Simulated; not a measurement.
A plane-wave DFT run (scalar-relativistic PAW potentials unless the input names others): input and command.

```yaml
crystal:
  lattice:
    - [2.3382558928, -4.0466494945, 0.0]
    - [2.3382558928, 4.0466494945, 0.0]
    - [0.0, 0.0, 7.6666104764]
  atoms:
    - { symbol: Cd, position: [0.8191225669, 0.1484964651, 0.0081269755] }
    - { symbol: Cd, position: [0.1633635167, 0.8336360733, 0.5016986976] }
    - { symbol: Te, position: [0.1979167631, 0.8553920064, 0.8763305223] }
    - { symbol: Te, position: [0.8195971534, 0.1624754552, 0.3638438045] }
basis:
  ecutwfc: 420
kpoints:
  mp_grid: { grid: [4, 4, 2] }
hamiltonian:
  xc: pbe
scf:
  occupations: { method: gaussian, width: 0.05 }
output:
  forces: true
  eigenvalues: true
  stress: true
```

```bash
dft run input.yaml --threads 2 --pin off --max-ram 5120MiB --backend cpu --events-out ev --progress --plain --runs-dir out
```

Abridged log:
```
Pseudopotentials: kind: paw
Pseudopotential: Cd, paw, valence charge 20, recommended cutoff 420 eV (normal)
Pseudopotential: Te, paw, valence charge 16, recommended cutoff 420 eV (normal)
Functional definition: PBE
Crystal: 4 atoms, lattice volume = 145.085 Å³
Basis set: ecut = 420 eV, 2815 PW (Γ), exchange–correlation on 64×64×108 points (8 copies of the dense FFT grid, shifted against one another)
Bands: 44, of which v1, the nominal top of the filled ones, is band 36 counted from 1 (35 counted from 0)
Symmetry: 1 space group operations
Space group: P1 (ITA 1), of the structure as read, at distance tolerance 5.3e-5 Å
k-points: 20 of 32 (time reversal used)
Initial density: superposition of atomic densities (neutral atoms: chi_scale 0, normalization atom), corrected by the library's trained network
Initial wavefunctions: pseudopotential atomic-orbital guess
Functional: x = pbe(κ = 0.804, μ = 0.21951497), c = pbe(β = 0.06672455)
SCF iter   1: F=—  HF=-30470.474387 eV  |F-HF|=—  |Δ(HF+E_count)|=         —  Δρ=9.98e-4  dr2=3.22e-3  ethr=1.77e-3  ⟨swp⟩=8.2  Hψ=3674  notcnv=0  defer=9
SCF iter   2: F=—  HF=-30470.474604 eV  |F-HF|=—  |Δ(HF+E_count)|=   2.17e-4  Δρ=6.18e-4  dr2=1.15e-3  ethr=4.47e-6  ⟨swp⟩=3.2  Hψ=1770  notcnv=0  defer=31
SCF iter   3: F=—  HF=-30470.474597 eV  |F-HF|=—  |Δ(HF+E_count)|=   6.92e-6  Δρ=3.33e-4  dr2=1.18e-4  ethr=1.60e-6  ⟨swp⟩=2.0  Hψ=1179  notcnv=0  defer=14
automatic band count: iteration 3 solves 43 bands in place of 44: the levels show a gap, and the empty bands left out lie too high to hold charge; the band table lists the bands solved (type scf.n_extra_bands for more)
SCF iter   4: F=—  HF=-30470.474573 eV  |F-HF|=—  |Δ(HF+E_count)|=   2.41e-5  Δρ=9.69e-5  dr2=2.07e-5  ethr=1.64e-7  ⟨swp⟩=2.0  Hψ=1427  notcnv=0  defer=14
SCF iter   5: F=—  HF=-30470.474607 eV  |F-HF|=—  |Δ(HF+E_count)|=   3.37e-5  Δρ=4.43e-5  dr2=4.11e-6  ethr=2.88e-8  ⟨swp⟩=2.1  Hψ=1124  notcnv=0  defer=14
SCF iter   6: F=—  HF=-30470.474612 eV  |F-HF|=—  |Δ(HF+E_count)|=   5.02e-6  Δρ=1.14e-5  dr2=3.30e-7  ethr=5.70e-9  ⟨swp⟩=2.0  Hψ=1179  notcnv=0  defer=14
SCF iter   7: F=-30470.474612 eV  HF=-30470.474612 eV  |F-HF|=2.44e-8  |Δ(HF+E_count)|=   3.35e-7  Δρ=4.53e-6  dr2=3.23e-8  ethr=1.39e-10  ⟨swp⟩=9.8  Hψ=3741  notcnv=0
SCF 1 converged in 7 iterations: F = -30470.474612 eV  dr2 = 3.23e-8
SCF converged after 7 iterations
Free energy (F): -30470.474612 eV
Harris-Foulkes:  -30470.474612 eV  (|F-HF|=2.44e-8)
Internal energy: -30470.474612 eV  (E = F + TS)
E sigma→0 (E₀):  -30470.474612 eV
Fermi energy:    6.957837 eV
--- Forces (eV/Å), atoms counted from 1 ---
  atom   1  Cd     0.72706424    -0.26911078    -0.47905695
  atom   2  Cd    -0.07502590     0.07183928    -0.01994954
  atom   3  Te    -0.82159888     0.29765258    -0.27918669
  atom   4  Te     0.16955487    -0.10037909     0.77816859
--- Stress (GPa, compression-positive) ---
        0.510884      -1.102947       0.582768
       -1.102947      -0.275537      -0.166523
        0.582768      -0.166523       1.188420
  P = ⅓ Tr σ = 0.4746 GPa (4.746 kbar)
```

Apart from outputs and empty bands, the input differs from a reference run on usual settings in kpoints.mp_grid.grid: [8, 8, 4] → [4, 4, 2]. The reference, at the same geometry (not necessarily relaxed), gave pressure 0.42 GPa, largest force 0.923 eV/Å, gap on the mesh 0.53 eV. This run converged in 7 SCF iterations (reference: 7) with an energy at zero smearing 13.91 meV/atom above the reference's, pressure 0.47 GPa, largest force 0.917 eV/Å, gap on the mesh 0.52 eV. Its k mesh is looser than usual, and the result moved.

It took 4.7 s on 2 threads of Intel(R) Xeon(R) Processor @ 2.70GHz, on a shared host, peak memory 0.43 GiB.